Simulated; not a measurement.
# Sn, alpha-Sn (diamond): geometry optimisation

Level of theory: DFT, BLYP, plane waves (420 eV) with PAW, scalar-relativistic. (PAW data from PBE, frozen cores regenerated.)

k-point mesh 9×9×9, Fermi-Dirac smearing 0.1 eV, no spin polarisation. Cell and atoms relax.

Starting structure:

```
Sn
1.0
     0.00000    3.24560    3.24560
     3.24560    0.00000    3.24560
     3.24560    3.24560    0.00000
Sn
2
Direct
  0.50000 0.50000 0.50000
  0.75000 0.75000 0.75000
```

Task: The pressure at the start is 5.9 GPa. By how much does the volume change?

Result: From 34.19 to 39.56 Å³ per atom, 15.7 %. The final cell has a = 6.814 Å.

Task: How much energy does the relaxation gain?

Result: 85.6 meV per atom.

Path of the relaxation (the plane waves are chosen anew near the end, which can shift the energy a little):

```
step  E − E(final) (meV/atom)  V (Å³/atom)  P (GPa)  max force (eV/Å)
   0                    85.59       34.189     5.87             0.000
   1                     0.60       39.437     0.11             0.000
   2                     0.57       39.555     0.03             0.000
   3                     0.00       39.555     0.02             0.000
```

This functional, with no dispersion term, lets the cell expand far past the measured one.

Time and hardware: a run of the BLYP relaxation behind this (2 atoms in its input) took 2.5 s (wall time) on 4 threads (processor not recorded). The program was a development build.
